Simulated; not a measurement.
SrFe2As2:

```
CELL_PARAMETERS angstrom
-1.96215 1.96215 6.18220
1.96215 -1.96215 6.18220
1.96215 1.96215 -6.18220
ATOMIC_POSITIONS crystal
Sr 0.00000 0.00000 0.00000
As 0.64000 0.64000 0.00000
As 0.36000 0.36000 0.00000
Fe 0.75000 0.25000 0.50000
Fe 0.25000 0.75000 0.50000
```

Base run:

- Program: an electronic-structure code
- Functional: PBE
- Potentials or basis: built-in PAW
- Cutoff: 420 eV (not typed: the program's choice for these potentials)
- k mesh: 10 × 10 × 10
- Occupations: fermi-dirac, width 0.05 eV
- Spin: no spin polarisation

Its results: band gap on the k mesh none (metal or under the smearing width); pressure -5.2 GPa; largest force 1.308 eV/Å.

Problem. The run is repeated on the same cell with these changes: spin from no spin polarisation to collinear spin, antiferromagnetic start. What comes out?

Solution. Band gap on the k mesh none (metal or under the smearing width); pressure -1.2 GPa; net moment 0.00 μB per cell; site moments Sr +0.00; As +0.00; Fe +1.74, -1.74 μB; largest force 0.600 eV/Å.

Caveats: forces of over 1 eV/Å show positions far from the minimum, so gaps and moduli don't describe the material at rest (some runs).

Cost: of two timed runs behind this (PBE single point; inputs of 5 atoms), the shorter needed 12 s of wall time and the longer 78 s, on 2 threads of Arm Neoverse V2. The hosts were shared, so the times are rough. The program was a development build.
